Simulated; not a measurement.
Ti3In:

```
CELL_PARAMETERS angstrom
4.15623 0.00000 0.00000
0.00000 4.15623 0.00000
0.00000 0.00000 4.15623
ATOMIC_POSITIONS crystal
In 0.00000 0.00000 0.00000
Ti 0.50000 0.50000 0.00000
Ti 0.50000 0.00000 0.50000
Ti 0.00000 0.50000 0.50000
```

The cell comes from a database or a generator and needn't be the stable form of this composition.

Base run:

```yaml
Program: an electronic-structure code
Functional: PBEsol
Potentials_or_basis: all-electron LAPW, scalar-relativistic
Cutoff: 220 eV
Density_cutoff: 882 eV
Basis_error_allowed: 0.001 eV/atom
k_mesh: 7 × 7 × 7
Occupations: fermi-dirac, width 0.05 eV
Spin: no spin polarisation
```

Its results: pressure -3.7 GPa.

Question: The run is repeated on the same cell with these changes: functional from PBEsol to r2SCAN; basis error allowed from 0.001 eV/atom to 0.002 eV/atom. What comes out?

Answer: Pressure -0.1 GPa.

Not every run made on this cell is shown here.

Wall times with 4 atoms in the input: r2SCAN band structure, 12 s on 2 threads of Arm Neoverse V2; PBEsol single point, 14 s on 2 threads of Arm Neoverse N1. The times give a sense of scale, and aren't a controlled comparison. The hosts were shared, and the program was a development build.
